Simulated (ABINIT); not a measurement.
The system is Te2Pd (Merenskyite).

```xyz
3
Lattice="4.0365 0.0000 0.0000 -2.0183 3.4957 0.0000 0.0000 0.0000 5.1262" Properties=species:S:1:pos:R:3 pbc="T T T"
Te    2.0183    1.1652    3.8446
Te    0.0000    2.3305    1.2815
Pd    0.0000    0.0000    0.0000
```

Program: ABINIT 10.8.3 (patched build). Alike in all runs: task single point; level PBEsol; potentials or basis JTH PAW PBE v2.0; no spin polarisation; cell as given; cutoff (eV) 626; smearing fermi-dirac 0.05 eV. Hardware: 1 thread of Arm Neoverse V2, with other jobs on the host.

**Question.** Order these runs on this cell by their wall time, lowest first.
A. k mesh 3 × 3 × 2; mesh quality coarse
B. k mesh 6 × 6 × 4; mesh quality not flagged
C. k mesh 10 × 10 × 6; mesh quality not flagged

**Answer.** A (33 s), B (75 s), C (230 s).

Caveats: some runs use coarse meshes.

Runs at the PBE level aren't shown here.
